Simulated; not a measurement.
Working through a point defect in a supercell of C, space group Fmmm

With the Python package of the program (0.2.0).

Interactive session:
```pycon
>>> import dft as az
>>> import numpy as np
>>> vectors = np.array([
...     [0.0, 2.127, 3.348],
...     [1.228, 0.0, 3.348],
...     [1.228, 2.127, 0.0],
... ])
>>> crystal = (
...     az.Lattice.of(vectors)
...     .atom("C", [1 / 6, 5 / 6, 1 / 6])
...     .atom("C", [5 / 6, 1 / 6, 5 / 6])
... )
>>> host = crystal.supercell(2)
>>> defective = host.substitution("N", at=[1 / 6, 5 / 6, 1 / 6], replaces="C")
>>> def with_settings(structure):
...     return (
...         structure.calculation()
...         .kpoints(1, 1, 1)
...         .functional("r2scan")
...         .occupations(az.OccupationsMethod.FERMI_DIRAC, width=0.1)
...         .basis(550)
...         .scf(max_iterations=95)
...         .band_table()
...     )
...
>>> perfect = with_settings(host).run(threads=1).report
>>> calc = with_settings(defective).forces()
>>> outcome = calc.run(threads=1)
>>> summary = outcome.report
>>> summary["free_energy_ev"]
-4140.717280299956
>>> summary["mixing_algorithm"], summary["preconditioner"], summary["eigensolver"]
('MSR1', 'LDOS', 'band_cg')
>>> summary["n_kpoints"], summary["n_symmetry_ops"], summary["n_pw"]
(1, 4, 4129)
>>> n_host, n_defect = len(perfect["lattice"]["sites"]), len(summary["lattice"]["sites"])
>>> print(f"perfect cell: {n_host} atoms, F = {perfect['free_energy_ev']:.4f} eV")
perfect cell: 16 atoms, F = -4008.2181 eV
>>> print(f"defect cell:  {n_defect} atoms, F = {summary['free_energy_ev']:.4f} eV")
defect cell:  16 atoms, F = -4140.7173 eV
>>> # chemical potentials are still to be added to this difference
>>> print(f"difference {summary['free_energy_ev'] - perfect['free_energy_ev']:.4f} eV (no chemical potentials)")
difference -132.4992 eV (no chemical potentials)
>>> for site in outcome.lattice.sites:
...     print(f"{site.symbol:2s}", " ".join(f"{v:8.4f}" for v in site.position_ang))
...
N    1.2280   0.7090   3.3480
C    1.2280   3.5450   3.3480
C    2.4560   2.8360   3.3480
C    2.4560   5.6720   3.3480
C    2.4560   0.7090   6.6960
C    2.4560   3.5450   6.6960
C    3.6840   2.8360   6.6960
C    3.6840   5.6720   6.6960
C    1.2280   2.8360   6.6960
C    1.2280   5.6720   6.6960
C    2.4560   4.9630   6.6960
C    2.4560   7.7990   6.6960
C    2.4560   2.8360  10.0440
C    2.4560   5.6720  10.0440
C    3.6840   4.9630  10.0440
C    3.6840   7.7990  10.0440
```

The input holds a mistake (a single k-point is too coarse for this small cell), so what it prints is no property of C. The atoms stand at ideal sites; relaxing them can change energy and levels by an eV or more. The difference holds no chemical potentials. This isn't the structure that C takes at ambient conditions. The supercell is small, so the defect meets its images and the energies aren't those of an isolated defect; a partly filled defect level may also lower its energy by spin or distortion. For a charged cell the difference holds no correction, alignment or term for the electrons' reservoir. The whole script took 45 s on 1 thread of Intel(R) Xeon(R) Platinum 8259CL CPU @ 2.50GHz (Skylake/Cascade Lake), on a shared host, peak memory 1.1 GiB.
